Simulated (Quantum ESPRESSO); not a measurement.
Runs of Quantum ESPRESSO 7.5 on MnPt. The structure is tetragonal, space group P4/mmm (No. 123). Conventional cell: a = 2.830 Å, b = 2.830 Å, c = 3.660 Å, α = 90.00°, β = 90.00°, γ = 90.00°. Pt (site symmetry 4/mmm) has 8 Mn at 2.71 Å and 4 Pt at 2.83 Å as nearest neighbours. Mn (site symmetry 4/mmm) has 8 Pt at 2.71 Å and 4 Mn at 2.83 Å as nearest neighbours. 

| cell | gap on the mesh (eV) | pressure (GPa) | moment (μB) |
| --- | --- | --- | --- |
| relaxed to 20 GPa | none | 20.0 | 3.59 |
| relaxed to 5 GPa | none | 5.0 | (b) |
| relaxed to 0.3 kbar | none | 0.0 | 4.09 |
| relaxed to 10 GPa | none | 10.0 | (a) |
| relaxed to 30 GPa | none | 30.1 | 1.70 |
| relaxed to 2 GPa | none | 2.0 | 4.06 |

Alike in all rows: task relaxation of cell and atoms; level PBEsol; potentials or basis GBRV 1.5 PBEsol; spin collinear, ferromagnetic start; k mesh 6 × 6 × 5; cutoff (eV) 707; smearing fermi-dirac 0.05 eV; the mesh is coarse, so values aren't converged.

Task: Estimate the missing entries.

Result: (a) 3.96; (b) 4.03.

Caveats: all runs use coarse meshes.

A k mesh can miss the band edges, and the runs leave out spin-orbit coupling on Pt.

A gap of «none» marks a metal or a gap under the smearing width.

Run times: 6 timed runs behind this (PBEsol cell relaxation; inputs of 2 atoms) took 1.8 to 2.9 min of wall time each (median 2 min), on 2 MPI ranks of Arm Neoverse V1. Launch command: `OMP_NUM_THREADS=1 mpirun -n 2 pw.x -nk 2 -in pw.in > pw.out`. The hosts were shared with other jobs, which can slow a run.
